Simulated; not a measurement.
Computed with DFT PBE, scalar-relativistic, plane waves, PAW. Settings: cutoff 420 eV, Γ-centred meshes spaced at most about 0.3 Å⁻¹, and about 0.25 Å⁻¹ or finer for metals (2π included), Gaussian smearing. No spin polarisation.

Temperature and zero-point effects are left out.

Problem. Order these relaxed structures of AlBW by energy, lowest first, with the energy over the lowest of them.
1.

```xyz
6
Lattice="3.6376 0.0000 0.0000 -1.8188 3.1502 0.0000 0.0000 0.0000 8.2290" Properties=species:S:1:pos:R:3 pbc="T T T"
Al    0.0000    0.0000    0.0000
Al    0.0000    0.0000    4.1145
B     0.0000    0.0000    6.1718
B     0.0000    0.0000    2.0573
W     0.0000    2.1002    6.1718
W     1.8188    1.0501    2.0573
```

2.

```xyz
6
Lattice="3.0970 0.0000 0.0000 -1.5485 2.6821 0.0000 0.0000 0.0000 9.3814" Properties=species:S:1:pos:R:3 pbc="T T T"
Al    0.0000    0.0000    3.4577
Al    0.0000    0.0000    5.9238
B     1.5485    0.8940    0.0000
B     0.0000    1.7880    4.6907
W     0.0000    1.7880    1.3819
W     0.0000    1.7880    7.9995
```

3.

```xyz
3
Lattice="3.0873 0.0000 0.0000 0.0000 3.0873 0.0000 0.0000 0.0000 4.1525" Properties=species:S:1:pos:R:3 pbc="T T T"
Al    1.5437    1.5437    0.0000
B     1.5437    1.5437    2.0762
W     0.0000    0.0000    2.0762
```

Solution. 3 (0 meV/atom), 2 (79 meV/atom), 1 (510 meV/atom). Forms: cell 3 P4/mmm; cell 2 P-6m2; cell 1 P6_3/mmc. Counting B atoms around Al and W (those within 1.25 times the shortest such distance or 1.15 times the sum of covalent radii): cell 3 has Al 2, W 4; cell 2 has Al 3, W 3; cell 1 has Al 2, W 3. All come from invented guesses. The lowest form computed isn't among them: it has space group Cmcm (No. 63), 11.7 Å³/atom, is reached from a cell as deposited in COD and lies 0.48 eV/atom below the best shown. Even the lowest of the cells shown lies +0.18 eV/atom against the elements.

Spin–orbit coupling, which can matter for W, is left out. Cells relaxed within their symmetry can be saddle points. Some types were kept out of the candidates beforehand, so the set may lack a known form.
